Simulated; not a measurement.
Theory: DFT PBE, scalar-relativistic, plane waves, PAW. All cells share a 420 eV cutoff and Γ-centred k meshes spaced at most 0.3 Å⁻¹ (0.19 for metals, 2π included).

These are static lattice energies at zero pressure. Larger cells and other orderings weren't all tried, so the list isn't exhaustive. The k mesh leaves about 4 meV/atom of noise in metals. No run is spin-polarised.

(1) Which of these relaxed structures of Al3Cu2 is the lowest in energy?
A. Space group R-3m (No. 166), trigonal, a = 2.834 Å, c = 31.000 Å. Al on Wyckoff site a (1 atom of the primitive cell) is coordinated by 6 Cu at 2.60 Å and 6 Al at 2.83 Å; Al on Wyckoff site c (2 atoms of the primitive cell) is coordinated by 3 Cu at 2.58 Å and 9 Al at 2.82–2.83 Å; Cu has 6 Al at 2.58–2.60 Å and 6 Cu at 2.83 Å.
B. Space group P-3m1 (No. 164), trigonal, a = 4.143 Å, c = 5.040 Å. Al on Wyckoff site a (1 atom of the primitive cell) is coordinated by 6 Cu at 2.52 Å and 6 Al at 2.98 Å; Al on Wyckoff site d (2 atoms of the primitive cell) has 5 Cu at 2.46–2.58 Å and 6 Al at 2.82–2.98 Å; around Cu lie 8 Al at 2.46–2.58 Å and 3 Cu at 2.88 Å.

Answers

(1) B. The P-3m1 (No. 164) one; the other lies 61 meV/atom higher.

Timing: 5 of the runs behind this (PBE cell relaxation) needed 4.4 s to 4.5 min of wall time each (median 40 s), on 1 to 2 threads of various AMD EPYC, Arm Neoverse and Intel Xeon processors (where recorded). Some hosts were shared, so the times are rough. The program was a development build.
